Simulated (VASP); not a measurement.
MoW:

```xyz
2
Lattice="1.5793 -2.2343 0.0000 1.5793 2.2343 0.0000 0.0000 0.0000 4.4866" Properties=species:S:1:pos:R:3 pbc="T T T"
W     1.5793    0.0000    2.2433
Mo    0.0000    0.0000    0.0000
```

The cell comes from a database or a generator and needn't be the stable form of this composition.

| Quantity | Value |
| --- | --- |
| Program | VASP 6.6.1 |
| Task | single point |
| Functional | PBEsol |
| Potentials or basis | VASP PAW PBE potentials, release 64 (W_sv, Mo_sv) |
| Cutoff | 520 eV |
| k mesh | 10 × 10 × 6 |
| Occupations | fermi-dirac, width 0.05 eV |
| Spin | no spin polarisation |

On this cell: pressure -5.1 GPa; largest force under 0.003 eV/Å; band gap on the k mesh none (metal or under the smearing width).

The same run follows on a disturbed copy (atoms moved at random, drawn with an rms of 0.05 Å):

```
W Mo
1.0
     1.57928   -2.23430    0.00000
     1.57928    2.23430    0.00000
     0.00000    0.00000    4.48659
W Mo
1 1
Direct
  0.50761 0.51712 0.50637
  0.00711 0.00345 0.01141
```

**Question.** What does the disturbed cell give?

**Answer.** The energy (extrapolated to zero smearing) moves by +3.8 meV/atom; pressure -5.0 GPa; largest force 0.386 eV/Å; band gap on the k mesh none (metal or under the smearing width).

Forces on the atoms (eV/Å):
```
W   -0.102 -0.194  0.318
Mo   0.102  0.194 -0.318
```

Stress tensor (GPa, compression positive):
```
-4.08  0.00 -0.04
 0.00 -5.10 -0.09
-0.04 -0.09 -5.86
```

Caveats: the PAW data sets were made with another functional, which shifts forces and pressure a little.

Timing: of two timed runs behind this (PBEsol single point; inputs of 2 atoms), the shorter took 26 s of wall time and the longer 59 s, on one MPI rank of Intel Xeon 6975P-C (Granite Rapids). Launch command: `mpirun -np 1 vasp_std > vasp.out`. The hosts were shared with other jobs.
